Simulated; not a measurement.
What a change of settings does to a run on C

The cell is COD entry 9008564, as deposited and not checked against the literature; nothing was relaxed. The listed cell was then made from it by scaling, straining or moving an atom.

First run: DFT, PBE, all-electron PAW with datasets made for the crystal, scalar-relativistic.

Command: `dft run input.yaml --threads 1 --pin off --max-ram 2048MiB --backend cpu --events-out ev --progress --plain --runs-dir out` The run took 44 s on 1 thread of Arm Neoverse V1, with other jobs on the host, peak memory 0.89 GiB.

```yaml
crystal:
  lattice:
    - [-0.026751, 1.7834, 1.7834]
    - [1.7834, -0.026751, 1.7834]
    - [1.756649, 1.756649, 0.0]
  atoms:
    - { symbol: C, position: [0.5, 0.5, 0.5] }
    - { symbol: C, position: [0.75, 0.75, 0.75] }
kpoints:
  mp_grid: { grid: [20, 20, 20] }
scf:
  occupations: { method: fermi_dirac, width: 0.08 }
hamiltonian:
  xc: pbe
  pseudopotentials: { kind: all_electron, datasets: crystal }
output:
  forces: true
  stress: true
  eigenvalues: true
  efg: { contact_densities: true }
```

Result: converged; pressure 2.21 GPa; largest force 0.088 eV/Å; gap on the k mesh 4.04 eV; 6 SCF iterations.

The input is then changed:

```diff
@@ -8,5 +8,5 @@
     - { symbol: C, position: [0.75, 0.75, 0.75] }
 kpoints:
-  mp_grid: { grid: [20, 20, 20] }
+  mp_grid: { grid: [7, 7, 7] }
 scf:
   occupations: { method: fermi_dirac, width: 0.08 }
@@ -19,3 +19,6 @@
   eigenvalues: true
   efg: { contact_densities: true }
+accuracy: low
+basis:
+  xc_grid: 1
```

(1) What does the second run give?

Results:

(1) It was refused before any iteration. The program says:
```
Error: hamiltonian.pseudopotentials.datasets: crystal, beside a feature not held to (accuracy, as the run sets its own cutoffs) — the datasets of this kind: all_electron run are made for its crystal, and no such run has been held to what stands beside, or a reason given rules it out; change each as told or leave it out, or set another kind (and leave the keys of all_electron out)
```
